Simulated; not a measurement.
ThH2:

```
CELL_PARAMETERS angstrom
-2.05000 2.05000 2.51500
2.05000 -2.05000 2.51500
2.05000 2.05000 -2.51500
ATOMIC_POSITIONS crystal
Th 0.00000 0.00000 0.00000
H 0.25000 0.75000 0.50000
H 0.75000 0.25000 0.50000
```

Program: an electronic-structure code. Alike in all runs: potentials or basis built-in PAW; cell as given; k mesh 9 × 9 × 9. Hardware: 2 threads of Arm Neoverse V1 (shared host).

**Question.** Order these runs on this cell by their wall time, lowest first.
A. task band structure; level r2SCAN+rVV10; spin non-collinear, ferromagnetic start; cutoff (eV) 500; smearing methfessel-paxton 0.1 eV; points for each segment of the path 14
B. task electron localisation function; level r2SCAN; spin SOC, no magnetisation; cutoff (eV) 500; smearing fermi-dirac 0.05 eV
C. task single point; level PBE; spin off; cutoff (eV) 420; smearing fermi-dirac 0.05 eV

**Answer.** C (1.6 s), B (22 s), A (52 s).

Caveats: the magnetic or orbital state may not be the lowest (some runs); the starting moments weren't kept (some runs).
